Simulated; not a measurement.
# Grüneisen parameters and expansion of BeTe (F-43m), part 2 of 4

Which modes of BeTe drive its thermal expansion?

Measurements to reproduce:
- bulk modulus 67 GPa near room temperature (given in “High-Throughput Prediction of Finite-Temperature Properties using the Quasi-Harmonic Approximation”, 2016, arXiv:1603.06924)

DFT LDA, scalar-relativistic, plane waves, PAW.

So far. Step 2 (Probe on a coarse mesh): The start is under 0.55 GPa at this level and looks like an insulator or semiconductor on this mesh. Step 4 (Tight relaxation): The residual pressure is -0.0014 GPa, small enough for phonons.

The database entry behind the starting cell differs from later determinations by our own check (an axis about 1.5 % short against later determinations), so it need not match the best structure at ambient conditions.

In doubt: the program warns that the response may not be converged on this k-mesh (steps 5, 7), which bears on the force constants and all frequencies.

## Step 5: Phonons, V/V0 1

Phonons at this volume give one point of F(V, T); meshes stay fixed along the series.

The input, input.yaml:

```yaml
crystal:
  lattice:
    - [0.0, 2.7773063397, 2.7773063397]
    - [2.7773063397, 0.0, 2.7773063397]
    - [2.7773063397, 2.7773063397, 0.0]
  atoms:
    - { symbol: Be, position: [0.0, 0.0, 0.0] }
    - { symbol: Te, position: [0.25, 0.25, 0.25] }
kpoints:
  mp_grid: { grid: [8, 8, 8] }
hamiltonian:
  xc: lda
scf:
  occupations: { method: fixed }
output:
  eigenvalues: true
phonons:
  method: dfpt
  dielectric: true
  rigid_motions: translations
  qmesh: [4, 4, 4]
  temperatures: { t_max: 1000, t_step: 50 }
  qpath:
    path:
      - [[0.0, 0.0, 0.0], [-0.5, -0.5, 0.0], [-0.375, -0.375, 0.25]]
      - [[-0.375, 0.0, 0.375], [0.0, 0.0, 0.0], [0.0, 0.0, 0.5], [-0.5, -0.25, 0.25], [-0.5, -0.5, 0.0]]
    npoints: 10
```

Run with:

```console
> dft run input.yaml --threads 4 --pin off --max-ram 8192MiB --backend cpu --events-out ev --progress --plain --runs-dir out
```

Numbers of over 12 decimals in the logs are rounded to 6 here.

The program printed:

```text
Warning: phonons: the dynamical matrix that this run interpolates holds no multipole term above the dipole-dipole one, and a site of this crystal is no centre of inversion, so its interpolated transverse optical and acoustic branches and sound speeds can stay off near Gamma, and the density of states and the thermodynamics with them. What a run solves at a wave vector of phonons.qpoints, Gamma apart, where the deck admits one, is free of this, and under fd what a larger phonons.supercell samples
[...]
Crystal: 2 atoms, lattice volume = 42.845 Å³
Basis set: ecut = 420 eV, 869 PW (Γ), exchange–correlation on 54×54×54 points (8 copies of the dense FFT grid, shifted against one another)
Bands: 13, of which v1, the nominal top of the filled ones, is band 9 counted from 1 (8 counted from 0)
Symmetry: 24 space group operations
k-points: 95 of 512 (irreducible under 4 space group operations, time reversal used)
[...]
SCF iter   1: F=—  HF=-6916.154328 eV  |F-HF|=—  |Δ(HF+E_count)|=         —  Δρ=4.85e-3  dr2=7.77e-3  ethr=1.77e-3  ⟨swp⟩=5.2  Hψ=6654  notcnv=0  defer=140
[...]
SCF iter   7: F=-6916.151417 eV  HF=-6916.151417 eV  |F-HF|=9.09e-13  |Δ(HF+E_count)|=  3.46e-11  Δρ=4.91e-8  dr2=4.38e-13  ethr=1.00e-12  ⟨swp⟩=7.2  Hψ=6818  notcnv=0
SCF 1 converged in 7 iterations: F = -6916.151417 eV  dr2 = 4.38e-13
[...]
DFPT response loops at Γ: preconditioner auto → none (the input reference at scf.mixing.eps_inf says where Resta's filter doesn't serve); β = 0.50; Broyden in place of MSR1
── the response to a field inside a basis, on 8×8×8 k-points: an SCF that follows is theirs, and a resumed run solves both again ──
Bands: 10, of which v1, the nominal top of the filled ones, is band 9 counted from 1 (8 counted from 0)
k-points: 60 of 512 (irreducible under 6 space group operations, time reversal used)
[...]
Eigensolver: Dense (60 Hₖ)
SCF iter   1: F=—  HF=-6916.151828 eV  |F-HF|=—  |Δ(HF+E_count)|=         —  Δρ=9.01e-5  dr2=9.14e-7  ethr=1.00e-1
[...]
SCF iter   3: F=-6916.151828 eV  HF=-6916.151828 eV  |F-HF|=1.23e-8  |Δ(HF+E_count)|=   5.25e-8  Δρ=1.08e-5  dr2=2.77e-8  ethr=1.10e-9
SCF 1 converged in 3 iterations: F = -6916.151828 eV  dr2 = 2.77e-8
[...]
WARN: field response: ε∞ stands inside a basis, on 8×8×8 points; the force constants stand on the 8×8×8 k-mesh, whose period is 12.85 times the interband length at k = (0.0000, 0.0000, 0.0000), direct gap 3.587 eV, under 14: take them and everything formed from them as unconverged, and compare with a denser kpoints.mp_grid
NSCF: frozen V_eff on 29 k-points
[...]
DFPT response loops at q = (0, 0, -0.5) (fractional): preconditioner auto → Resta (q_TF=auto, 2.361 Å⁻¹)  ε∞=5.8 (no band partly filled); β = 1.00, the filter's whole step (`scf.mixing.beta` (0.50) is not read by the response loops at its default; to damp them type it under 1.00, their step now; it binds the ground state too); Broyden in place of MSR1
[...]
SCF converged after 7 iterations
Free energy (F): -6916.151417 eV
[...]
Internal energy: -6916.151417 eV  (E = F + TS)
E sigma→0 (E₀):  -6916.151417 eV
Fermi energy:    7.712186 eV
[...]
--- Band table (eV; the first three rows and the last of 95) ---
  k-point 0: bands = [... 5 lower, -4.9116, 7.7122, 7.7122, 7.7122, 11.2987, 11.2987, 11.2987, 11.7065]
  k-point 1: bands = [... 5 lower, -4.7568, 6.3411, 7.4605, 7.4605, 11.2831, 11.6610, 11.6610, 12.9929]
  k-point 2: bands = [... 5 lower, -4.3284, 4.2532, 6.9970, 6.9970, 11.0933, 12.2088, 12.2088, 14.8617]
  k-point 94: bands = [... 5 lower, -2.9323, 3.0186, 3.7901, 4.3015, 12.9558, 13.2066, 13.2999, 14.1129]
--- Phonons (Γ-DFPT): 2 representative perturbations + reference, on 95 of 512 k-points (Σ response iterations 6) ---
  k mesh reduced under 4 symmetry operations, with k and −k counted as one. Each operation leaves every solved perturbation unchanged. A smaller set is not considered because the run solves the response to a homogeneous field
  ASR residual: 6.575e-6 → 0.000e0 eV/Å²; symmetrization residual: 3.145e-6 eV/Å²
  ASR residual per site (eV/Å²): 6.58e-6 1.48e-6
  Γ frequencies (cm⁻¹): 0.00 0.00 0.00 480.92 480.92 480.92
  ε∞ (high-frequency dielectric tensor):
        7.496545    -0.000000    -0.000000
       -0.000000     7.496545     0.000000
       -0.000000     0.000000     7.496545
  ε⁰ (static dielectric tensor: ions relaxed, cell fixed):
        8.419202    -0.000000    -0.000000
       -0.000000     8.419202    -0.000000
       -0.000000    -0.000000     8.419202
  ε⁰ − ε∞ (ionic part):
        0.922657     0.000000    -0.000000
        0.000000     0.922657    -0.000000
       -0.000000    -0.000000     0.922657
  softest optical mode at Γ: 480.92 cm⁻¹; the repairs (sum rule, projections) moved no ω² at Γ by more than (0.88 cm⁻¹)²
  Born effective charges Z* (e; rows j = field, columns β = displacement):
    site 0:
         1.25064    0.00000    0.00000
         0.00000    1.25064   -0.00000
        -0.00000   -0.00000    1.25064
    site 1:
        -1.25064   -0.00000   -0.00000
        -0.00000   -1.25064    0.00000
         0.00000    0.00000   -1.25064
  Z* charge neutrality: 2.184e-4 e pre-enforcement
  solved inside a basis spanned on kpoints, on 8×8×8 k-points, its susceptibility summed on 12×12×12: ε∞ is read to err by 2.0e-2, Z* by 1.7e-2 e (field_mesh: kpoints solves on kpoints); Z* is corrected for what the basis lacks
  optical modes at Γ without the LO–TO term, one row a degenerate level:
      ω (cm⁻¹)  modes    IR ((D/Å)²/amu)
        480.92      3            12.8605
  optical modes at Γ + LO–TO along q̂ = [1.0000, 0.0000, 0.0000]:
      ω (cm⁻¹)  modes    IR ((D/Å)²/amu)
        480.92      2             8.5736
        509.66      1             4.2868
  optical modes at Γ + LO–TO along q̂ = [0.0000, 1.0000, 0.0000]:
      ω (cm⁻¹)  modes    IR ((D/Å)²/amu)
        480.92      2             8.5736
        509.66      1             4.2868
  optical modes at Γ + LO–TO along q̂ = [0.0000, 0.0000, 1.0000]:
      ω (cm⁻¹)  modes    IR ((D/Å)²/amu)
        480.92      2             8.5736
        509.66      1             4.2868
--- Phonons (arbitrary-q DFPT): 8 irreducible q on the 4×4×4 mesh ---
  q = [0.0000, 0.0000, 0.0000] (star 1, of the zone-centre solve; hermiticity 8.79e-7, symmetrization 1.76e-13): -0.00 0.00 0.00 480.92 480.92 480.92
  q = [0.0000, 0.0000, 0.2500] (star 8, 2 solved perturbations on 288 of 512 k-point pairs; hermiticity 3.72e-7, symmetrization 4.25e-12): 55.19 55.19 116.00 472.29 472.29 514.25
[...]
q = [0.0000, 0.2500, 0.2500] (star 6, 4 solved perturbations in 528 linear systems a pass and spin channel, the states on 164 of 512 k-point pairs; hermiticity 3.70e-7, symmetrization 9.33e-14): 76.37 76.37 117.85 456.79 456.79 528.96
[...]
sum rule: each row above includes the acoustic sum rule's correction from the zone centre's row sums; it moved no ω² by more than (0.45 cm⁻¹)²
  mesh force constants: q→R imaginary residual 1.52e-18; ASR residual 6.575e-6 → 0.000e0 eV/Å²; symmetrization residual 2.665e-15 eV/Å²
  interpolated dispersion: 63 rows × 6 modes
  density of states and harmonic sums: on the 20×20×20 q-mesh, interpolated from the force constants of a 4×4×4 supercell (with the dipole–dipole term)
  largest difference from the sums on the solved wave vectors: F 1.15e-2 eV, S 1.55e-5 and C_V 4.00e-6 eV/K
  zero-point energy: 0.108658 eV/cell   skipped modes (ω ≤ 0): 3   left out of the sums: 6.25e-5 of the cell's modes: C_V's classical limit lies that fraction below 3 k_B per atom; for a crystal, a wire or a layer, F and S can be off by more, and a phonons.interpolated_qmesh denser along its periods is the remedy for the sampling
```

The job ended after 81 s (4 threads of Arm Neoverse V1, shared host; peak memory 0.96 GiB).

Numbers from this step:

```yaml
gamma_frequencies: 0, 0, 0, 480.9, 480.9, 480.9 cm⁻¹ (negative: imaginary)
lowest_frequency_on_the_path: 0 cm⁻¹
zero_point_energy: 0.1087 eV/cell
point_group: -43m
highest_frequency: 552.1 cm⁻¹
debye_temperature_from_the_second_moment: 645 K
```

LO-TO term included. Phonon branches along the path, in cm⁻¹:

| point | branch 1 | branch 2 | branch 3 | branch 4 | branch 5 | branch 6 |
| --- | --- | --- | --- | --- | --- | --- |
| Γ | 0 | 0 | 0 | 481 | 481 | 510 |
| halfway | 76 | 76 | 118 | 457 | 457 | 529 |
| X | 97 | 97 | 162 | 445 | 445 | 552 |
| halfway | 96 | 108 | 158 | 446 | 446 | 540 |
| U | 94 | 127 | 149 | 450 | 451 | 516 |
| jump to K | 94 | 127 | 149 | 450 | 451 | 516 |
| halfway | 65 | 91 | 120 | 469 | 474 | 501 |
| Γ | 0 | 0 | 0 | 481 | 481 | 510 |
| halfway | 55 | 55 | 116 | 472 | 472 | 514 |
| L | 69 | 69 | 160 | 471 | 471 | 520 |
| halfway | 89 | 110 | 151 | 455 | 474 | 495 |
| W | 116 | 126 | 142 | 444 | 477 | 486 |
| halfway | 106 | 108 | 155 | 445 | 451 | 529 |
| X | 97 | 97 | 162 | 445 | 445 | 552 |

The phonon branches as a text plot (rows in cm⁻¹):

```
    541 |       *********                                     ***
    518 |*******         **      ********************       **
    495 |                  ******                    *******
    472 |******             ********************************
    449 |      **************                         ***********
    426 |
    403 |
    380 |
    357 |
    334 |
    311 |
    288 |
    265 |
    242 |
    219 |
    196 |
    173 |            **                                         *
    150 |        ****  ********               ******************
    127 |      **       *********           **         ******
    104 |    **   *********    * *         *         *****  *****
     81 |   *  ***         *********      *       *****
     58 |  ****                 *****    * *******
     35 | **                      ****  ***
     12 |**                          ****
         Γ           X  U|K            Γ         L        W     X
```

The phonon density of states has structure finer than the step of the table below, so its rows give means over 20 cm⁻¹, whole bins alone (the curve runs from 2.5 to 552 cm⁻¹). Peaks (cm⁻¹: height): 97.5: 0.0464, 147.5: 0.0517, 447.5: 0.0640, 472.5: 0.102, 512.5: 0.0430.

Tetrahedra on 20 20 20, mean over bins of 5 cm⁻¹. Phonon density of states against wavenumber; means over each step:

```csv
wavenumber (cm⁻¹),phonon density of states (1/cm⁻¹/cell)
20,7.3e-4
40,0.00333
60,0.0121
80,0.0321
100,0.0376
120,0.0233
140,0.0283
160,0.0125
180,0
200,0
220,0
240,0
260,0
280,0
300,0
320,0
340,0
360,0
380,0
400,0
420,0
440,0.0176
460,0.0564
480,0.0278
500,0.0243
520,0.0196
540,0.00416
```

Harmonic. Thermo, by row:

```csv
T (K),F_vib (meV/atom),S (J/mol-atom/K),C_V (J/mol-atom/K)
0,54.33,0,0
50,53.85,3.131,6.182
100,50.66,9.06,10.83
150,44.63,14.09,14.13
200,36.15,18.55,16.91
250,25.48,22.55,18.95
300,12.85,26.14,20.38
350,-1.55,29.36,21.39
400,-17.53,32.27,22.11
450,-34.95,34.91,22.64
500,-53.67,37.31,23.04
550,-73.59,39.52,23.35
600,-94.6,41.57,23.59
650,-116.6,43.46,23.78
700,-139.6,45.23,23.93
750,-163.5,46.89,24.06
800,-188.2,48.44,24.16
850,-213.7,49.91,24.25
900,-239.9,51.3,24.32
950,-266.8,52.61,24.38
1000,-294.4,53.87,24.43
```

The modes has structure finer than the step of the table below, so its rows give means over 20 cm⁻¹, whole bins alone (the curve runs from -10 to 578 cm⁻¹). Peaks (cm⁻¹: height): Be 470.9: 0.0685, 511.6: 0.0325; Te 93.6: 0.0407, 145.4: 0.0410.

Phonopy on the run's constants, 17x17x17 mesh, Gaussian sigma 4.2 cm⁻¹. Table of modes by wavenumber; means over each step; values in 1/cm⁻¹/cell:

| wavenumber (cm⁻¹) | Be | Te |
| --- | --- | --- |
| 0 | 2.1e-6 | 4.9e-5 |
| 20 | 5.1e-5 | 7.5e-4 |
| 40 | 2.1e-4 | 0.00321 |
| 60 | 7.1e-4 | 0.0118 |
| 80 | 0.00165 | 0.0301 |
| 100 | 0.00167 | 0.0353 |
| 120 | 8.6e-4 | 0.0225 |
| 140 | 3.5e-4 | 0.0275 |
| 160 | 8.2e-5 | 0.0133 |
| 180 | 0 | 2.9e-5 |
| 200 | 0 | 0 |
| 220 | 0 | 0 |
| 240 | 0 | 0 |
| 260 | 0 | 0 |
| 280 | 0 | 0 |
| 300 | 0 | 0 |
| 320 | 0 | 0 |
| 340 | 0 | 0 |
| 360 | 0 | 0 |
| 380 | 0 | 0 |
| 400 | 0 | 0 |
| 420 | 2.6e-6 | 0 |
| 440 | 0.0177 | 8.9e-4 |
| 460 | 0.0527 | 0.00265 |
| 480 | 0.0273 | 0.00133 |
| 500 | 0.0233 | 3.2e-4 |
| 520 | 0.0189 | 3.7e-4 |
| 540 | 0.00426 | 3.3e-5 |
| 560 | 2.8e-4 | 0 |

Born charge (rows field, columns displacement) (e), principal values of the symmetric part by kind of site:

| atom | atoms with these values | low | middle | high | mean |
| --- | --- | --- | --- | --- | --- |
| Be1 | 1 | 1.25 | 1.25 | 1.25 | 1.25 |
| Te2 | 1 | -1.25 | -1.25 | -1.25 | -1.25 |

In full for Be1:

```
1.25 0.00 0.00
0.00 1.25 0.00
0.00 0.00 1.25
```

ε∞:

```
7.50 0.00 0.00
0.00 7.50 0.00
0.00 0.00 7.50
```

No LO-TO term. The modes at Γ (shares of kinetic energy by element, %):

```csv
mode,frequency (cm⁻¹),symmetry,Be %,Te %
1,0.0,T2,7,93
2,0.0,T2,7,93
3,0.0,T2,7,93
4,480.9,T2,93,7
5,480.9,T2,93,7
6,480.9,T2,93,7
```

Displacements in mode 4 (480.9 cm⁻¹), the largest set to 1:
```
Be1  0.00 -0.67  1.00
Te2  0.00  0.05 -0.07
```

No mode is imaginary beyond numerical noise at the solved wavevectors.

## Step 6: A cell at another volume, V/V0 1.015

Symmetry fixes every atom, so a single point at the scaled cell gives the energy and pressure of this member.

The cell differs from the one that the last finished run ended in (a 3.928 → 3.947 Å, b 3.928 → 3.947 Å, c 3.928 → 3.947 Å).

input.yaml, the sections that differ from step 5:

```yaml
crystal:
  lattice:
    - [0.0, 2.7911240116, 2.7911240116]
    - [2.7911240116, 0.0, 2.7911240116]
    - [2.7911240116, 2.7911240116, 0.0]
  atoms:
    - { symbol: Be, position: [0.0, 0.0, 0.0] }
    - { symbol: Te, position: [0.25, 0.25, 0.25] }
output:
  forces: true
  stress: true
  eigenvalues: true
# kpoints, hamiltonian, scf: as in step 5
# phonons: removed
```

The program printed:

```text
[...]
Crystal: 2 atoms, lattice volume = 43.488 Å³
Basis set: ecut = 420 eV, 869 PW (Γ)
Bands: 13, of which v1, the nominal top of the filled ones, is band 9 counted from 1 (8 counted from 0)
Symmetry: 24 space group operations
[...]
k-points: 29 of 512 (time reversal used)
[...]
SCF iter   1: F=—  HF=-6916.152411 eV  |F-HF|=—  |Δ(HF+E_count)|=         —  Δρ=4.95e-3  dr2=8.05e-3  ethr=1.77e-3  ⟨swp⟩=5.2  Hψ=2032  notcnv=0  defer=42
[...]
SCF iter   6: F=-6916.149533 eV  HF=-6916.149533 eV  |F-HF|=1.00e-10  |Δ(HF+E_count)|=   6.14e-9  Δρ=1.07e-6  dr2=3.37e-10  ethr=2.71e-10  ⟨swp⟩=6.0  Hψ=1973  notcnv=0
SCF 1 converged in 6 iterations: F = -6916.149533 eV  dr2 = 3.37e-10
[...]
SCF converged after 6 iterations
Free energy (F): -6916.149533 eV
[...]
Internal energy: -6916.149533 eV  (E = F + TS)
E sigma→0 (E₀):  -6916.149533 eV
Fermi energy:    7.505902 eV
[...]
--- Stress (GPa, compression-positive) ---
       -0.922721      -0.000000       0.000000
        0.000000      -0.922721       0.000000
       -0.000000       0.000000      -0.922721
  P = ⅓ Tr σ = -0.9227 GPa (-9.227 kbar)
--- Band table (eV; the first three rows and the last of 29) ---
  k-point 0: bands = [... 5 lower, -5.0166, 7.5059, 7.5059, 7.5059, 11.1047, 11.1047, 11.1047, 11.3894]
  k-point 1: bands = [... 5 lower, -4.8651, 6.1544, 7.2611, 7.2611, 11.0520, 11.4592, 11.4592, 12.6957]
  k-point 2: bands = [... 5 lower, -4.4466, 4.0991, 6.8078, 6.8078, 10.8516, 12.0000, 12.0000, 14.5809]
  k-point 28: bands = [... 5 lower, -3.0927, 2.8778, 3.6651, 4.1689, 12.7399, 13.0111, 13.0608, 13.8447]
```

Wall time 0.63 s (4 threads); peak memory 0.3 GiB; 1.8 s of CPU time.

This step gave:

| Quantity | Value |
| --- | --- |
| pressure | -0.9227 GPa |
| gap on the k-mesh | 1.826 eV |
| volume per atom | 21.74 Å³ |

At this level the gap is 1.83 eV on the k-mesh of the self-consistent run, which can miss the band edges.

## Step 7: Lattice dynamics at this volume, V/V0 1.015

The same q-mesh and k-mesh are kept at every volume, so that much of their error can cancel in the differences.

input.yaml, the sections that differ from step 6:

```yaml
output:
  eigenvalues: true
phonons:
  method: dfpt
  dielectric: true
  rigid_motions: translations
  qmesh: [4, 4, 4]
  temperatures: { t_max: 1000, t_step: 50 }
  qpath:
    path:
      - [[0.0, 0.0, 0.0], [-0.5, -0.5, 0.0], [-0.375, -0.375, 0.25]]
      - [[-0.375, 0.0, 0.375], [0.0, 0.0, 0.0], [0.0, 0.0, 0.5], [-0.5, -0.25, 0.25], [-0.5, -0.5, 0.0]]
    npoints: 10
# crystal, kpoints, hamiltonian, scf: as in step 6
```

The program printed:

```text
[...]
Crystal: 2 atoms, lattice volume = 43.488 Å³
Basis set: ecut = 420 eV, 869 PW (Γ), exchange–correlation on 54×54×54 points (8 copies of the dense FFT grid, shifted against one another)
Bands: 13, of which v1, the nominal top of the filled ones, is band 9 counted from 1 (8 counted from 0)
Symmetry: 24 space group operations
k-points: 95 of 512 (irreducible under 4 space group operations, time reversal used)
[...]
optical modes at Γ + LO–TO along q̂ = [0.0000, 1.0000, 0.0000]:
      ω (cm⁻¹)  modes    IR ((D/Å)²/amu)
        471.25      2             9.0158
        501.68      1             4.5079
  optical modes at Γ + LO–TO along q̂ = [0.0000, 0.0000, 1.0000]:
      ω (cm⁻¹)  modes    IR ((D/Å)²/amu)
        471.25      2             9.0158
        501.68      1             4.5079
--- Phonons (arbitrary-q DFPT): 8 irreducible q on the 4×4×4 mesh ---
[...]
interpolated dispersion: 63 rows × 6 modes
[...]
[key lines of the parts left out:]
SCF converged after 7 iterations
Free energy (F): -6916.149534 eV
Fermi energy:    7.505899 eV
```

Wall time 82 s (4 threads); peak memory 0.96 GiB; 5.3 min of CPU time.

LO-TO term included. Phonon branches along the path, in cm⁻¹:

| point | branch 1 | branch 2 | branch 3 | branch 4 | branch 5 | branch 6 |
| --- | --- | --- | --- | --- | --- | --- |
| Γ | 0 | 0 | 0 | 471 | 471 | 502 |
| halfway | 76 | 76 | 116 | 446 | 446 | 521 |
| X | 97 | 97 | 159 | 433 | 433 | 544 |
| halfway | 97 | 108 | 156 | 434 | 435 | 532 |
| U | 95 | 126 | 147 | 438 | 440 | 506 |
| jump to K | 95 | 126 | 147 | 438 | 440 | 506 |
| halfway | 65 | 90 | 118 | 459 | 464 | 492 |
| Γ | 0 | 0 | 0 | 471 | 471 | 502 |
| halfway | 55 | 55 | 114 | 462 | 462 | 506 |
| L | 70 | 70 | 158 | 460 | 460 | 511 |
| halfway | 89 | 109 | 149 | 444 | 463 | 486 |
| W | 115 | 126 | 140 | 433 | 465 | 477 |
| halfway | 106 | 108 | 153 | 433 | 440 | 520 |
| X | 97 | 97 | 159 | 433 | 433 | 544 |

The phonon branches as a text plot (rows in cm⁻¹):

```
    532 |       *********                                     ***
    510 |*******         **      *******************        **
    487 |                  ******                   ********
    464 |******              *******************************
    442 |      ****************                      ************
    419 |
    396 |
    374 |
    351 |
    328 |
    306 |
    283 |
    260 |
    238 |
    215 |
    192 |
    170 |            *                                          *
    147 |        **** *********               ******************
    125 |      **       *********           **         ******
    102 |    **  ***********   * *         *         *****  *****
     79 |   *  **           ********      *     *******
     57 |  ****                 *****    * *****
     34 | **                      ****  ***
     11 |**                          ****
         Γ           X  U|K            Γ         L        W     X
```

No mode is imaginary beyond numerical noise at the solved wavevectors. The highest zone-centre mode (no LO–TO term) moved by -2.0 % for a volume change of +1.5 %.

(Part 2 of 4 ends here.)

[Logs are printed without paths, hosts, clocks, repeated set-up lines and the standing remarks that a program may print on its own settings, such as how far it seeks lower states.]

[Hosts, paths, dates, database ids (printed as entryN), source tags and the programs' standing remarks are cut or masked in the printed files.]

[A step with changed settings may run another functional than the one named; its input shows which.]

[Of the runs on displaced cells, only some may be shown.]
